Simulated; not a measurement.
Could Ca$_{3}$BiN exist in this structure?

Plane-wave DFT with scalar-relativistic PAW potentials. The crystal relaxes under PBE to Pm-3m with a = 4.911 Å, 23.69 Å³/atom. No spin polarisation.

```cif
data_structure
_symmetry_space_group_name_H-M 'Pm-3m'
_symmetry_Int_Tables_number 221
_cell_length_a 4.9114
_cell_length_b 4.9114
_cell_length_c 4.9114
_cell_angle_alpha 90.000
_cell_angle_beta 90.000
_cell_angle_gamma 90.000
_cell_volume 118.47
loop_
_atom_site_label
_atom_site_type_symbol
_atom_site_symmetry_multiplicity
_atom_site_Wyckoff_symbol
_atom_site_fract_x
_atom_site_fract_y
_atom_site_fract_z
_atom_site_occupancy
Ca1 Ca 3 c 0.00000 0.50000 0.50000 1
Bi1 Bi 1 a 0.00000 0.00000 0.00000 1
N1 N 1 b 0.50000 0.50000 0.50000 1
```

Test it against the elements, against displacements at the zone centre and against strain.

- Energy over the elements: -1.023 eV/atom (PBE, standard states in the same functional, gases uncorrected)
- Optical modes at Γ: all 12 real, 98 to 285 cm⁻¹ (PBE, without the LO-TO term)
- Least eigenvalue of the elastic tensor: 49 GPa (PBE)

It passes all three tests. So it is a local minimum against everything tried and bound against the elements. Modes at other wave vectors, other structures and decomposition into other compounds weren't tested here.

Spin–orbit coupling is left out, which can shift energies with elements as heavy as these.

Cost: 6 timed runs behind this took 4 s to 3.1 min of wall time each (median 15 s), on 1 to 4 threads of Arm Neoverse V2 or Intel Xeon Platinum 8375C (Ice Lake), where recorded. For example: PBE cell relaxation (5 atoms), 7.1 s on 4 threads; PBE phonon run, 3.1 min on 2 threads. The times give a sense of scale, and aren't a controlled comparison. Some hosts were shared, so the times are rough. The program was a development build.
